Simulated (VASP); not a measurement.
## HgPd (Potarite) under changes of volume

One of the cells (17.288 Å³/atom); the others are scaled copies at fixed shape and fractional positions:

```
CELL_PARAMETERS angstrom
3.04604 0.00000 0.00000
0.00000 3.04604 0.00000
0.00000 0.00000 3.72652
ATOMIC_POSITIONS crystal
Hg 0.00000 0.00000 0.00000
Pd 0.50000 0.50000 0.50000
```

* Program: VASP 6.6.1
* Functional: PBE
* Potentials or basis: VASP PAW PBE potentials, release 64 (Hg, Pd)
* Cutoff: 520 eV
* k mesh: 9 × 9 × 7
* Occupations: fermi-dirac, width 0.05 eV
* Spin: no spin polarisation

```tsv
volume (Å³/atom)	energy over the lowest point (meV/atom)	pressure (GPa)
15.932	?	?
16.271	86.31	16.9
16.610	54.70	12.8
17.288	14.76	6.1
17.627	4.61	3.3
17.966	0.00	0.9
```

Task: What does the run at 15.932 Å³/atom give?

Result: Energy over the lowest point 127.10 meV/atom; pressure 21.5 GPa.

Worked out: A Birch-Murnaghan fit of order 3 (a polynomial in V^(-2/3)) to the other rows has its minimum at 18.12 Å³/atom, just outside them, with B0 = V·E''(V) = 116 GPa and B' = 5.8 at fixed shape and positions, which overstates the stiffness. It gives 127.08 meV/atom at 15.932 Å³/atom, against the run's 127.10, and -dE/dV = 21.6 GPa, against 21.5.

Energies are extrapolated to zero smearing.

Time and hardware: 6 timed runs behind this (PBE equation of state; inputs of 2 atoms) took 15 to 17 s of wall time each (median 15 s), on one MPI rank of AMD EPYC 9R45 (Zen 5). Launch command: `mpirun -np 1 vasp_std > vasp.out`. The hosts were shared, so the times are rough.
